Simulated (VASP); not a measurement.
Crystal: ZrBrN.

```
Zr Br N
1.0
     3.49647    0.00000    0.00000
    -1.74824    3.02803    0.00000
     0.00000    0.00000   13.87354
Zr Br N
2 2 2
Direct
  0.00000 0.00000 0.16380
  0.00000 0.00000 0.83620
  0.33333 0.66667 0.68941
  0.66667 0.33333 0.31059
  0.33333 0.66667 0.12092
  0.66667 0.33333 0.87908
```

The cell comes from a database or a generator and needn't be the stable form of this composition.

| Item | Value |
| --- | --- |
| Program | VASP 6.6.1 |
| Task | single point |
| Functional | PBE |
| Potentials or basis | VASP PAW PBE potentials, release 64 (Zr_sv, Br, N) |
| Cutoff | 520 eV |
| k mesh | 9 × 9 × 2 |
| Occupations | fermi-dirac, width 0.05 eV |
| Spin | no spin polarisation |

On this cell: pressure -0.9 GPa; largest force 0.197 eV/Å; band gap on the k mesh 2.83 eV, indirect (least direct gap 3.20 eV).

The same run follows on a disturbed copy (atoms moved at random, drawn with an rms of 0.05 Å):

```
Zr Br N
1.0
     3.49647    0.00000    0.00000
    -1.74824    3.02803    0.00000
     0.00000    0.00000   13.87354
Zr Br N
2 2 2
Cartesian
  -0.0118 0.0181 2.2776
  -0.0030 0.0011 11.5901
  0.0093 1.9740 9.5812
  1.7548 0.9691 4.3298
  -0.0259 2.0087 1.6982
  1.7491 1.0045 12.2083
```

**Question.** What changes?

**Answer.** The energy moves by +2.4 meV/atom; pressure -0.8 GPa; largest force 0.411 eV/Å; band gap on the k mesh 2.69 eV, indirect (least direct gap 3.15 eV).

Forces on the atoms (eV/Å):
```
Zr  -0.123 -0.299  0.171
Zr   0.042 -0.085  0.400
Br  -0.018  0.085 -0.099
Br  -0.052  0.060 -0.170
N    0.174  0.240  0.074
N   -0.024 -0.002 -0.374
```

Stress tensor (GPa, compression positive):
```
-1.26 -0.10 -0.20
-0.10 -0.95 -0.20
-0.20 -0.20 -0.19
```

Caveats: an odd mesh through Γ misses points on the zone boundary, where band edges often lie; this functional lacks dispersion, which binds the layers, so the pressure and a relaxed spacing across them are unreliable (some runs).

Of two timed runs behind this (PBE single point; inputs of 6 atoms), the shorter took 2.1 min of wall time and the longer 6.8 min, on one MPI rank of AMD EPYC 9R14 (Zen 4). Launch command: `mpirun -np 1 vasp_std > vasp.out`. The hosts were shared with other jobs, which can slow a run.
